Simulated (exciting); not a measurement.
Write the native input for exciting sodium that does the following.

```yaml
Task: single point
Functional: PBE
Potentials_or_basis: all-electron LAPW+lo, shipped species files, valence relativity iora*
rgkmax: 8
k_mesh: 5 × 5 × 5, shifted
Occupations: gaussian, width 0.05 eV
Spin: no spin polarisation
outputlevel: high
gmaxvr_cutoff_of_density_and_potential: 14 1/bohr
lmaxapw_and_lmaxmat: 10
lmaxvr: 8
nempty: 10
Valence_relativity: iora*
epsengy: 1e-05 Ha
epspot: 1e-05 Ha
maxscl: 60
Muffin-tin_radii: Se 2.0, Ge 2.0 bohr
```

Crystal: GeSe.

```xyz
2
Lattice="0.0000 2.8085 2.8085 2.8085 0.0000 2.8085 2.8085 2.8085 0.0000" Properties=species:S:1:pos:R:3 pbc="T T T"
Se    2.8085    2.8085    2.8085
Ge    0.0000    0.0000    0.0000
```

Measurements of this composition are mostly on another form, of space group No. 62.

These files were run (other wordings do the same):

input.xml

```xml
<input>
  <title>GeSe</title>
  <structure speciespath="./" tshift="false">
    <crystal scale="1">
      <basevect>0.000000000000 5.307208242032 5.307208242032</basevect>
      <basevect>5.307208242032 0.000000000000 5.307208242032</basevect>
      <basevect>5.307208242032 5.307208242032 0.000000000000</basevect>
    </crystal>
    <species speciesfile="Se.xml" rmt="2">
      <atom coord="0.500000000000 0.500000000000 0.500000000000"/>
    </species>
    <species speciesfile="Ge.xml" rmt="2">
      <atom coord="0.000000000000 0.000000000000 0.000000000000"/>
    </species>
  </structure>
  <groundstate do="fromscratch" ngridk="5 5 5" rgkmax="8" gmaxvr="14" lmaxapw="10" lmaxmat="10" lmaxvr="8" xctype="GGA_PBE" stype="Gaussian" swidth="0.00183747" nempty="10" ValenceRelativity="iora*" epsengy="1e-05" epspot="1e-05" maxscl="60" tforce="true" outputlevel="high"/>
</input>
```

Potentials or basis: all-electron LAPW+lo, shipped species files, valence relativity iora*.

Launch:

```console
$ OMP_NUM_THREADS=4 exciting_smp
```

Results of the run:

```
All electrons inside the program's atomic spheres : Se 31.20; Ge 29.40 (radii Se 2.0, Ge 2.0 bohr)
```

Caveat: rgkmax is low for these elements, so energy differences scatter by about 1 meV per atom.

Wall time 47 s on 4 threads of AMD EPYC 7R43 64-Core Processor (Zen 3), with other jobs on the host, peak memory 0.14 GiB.
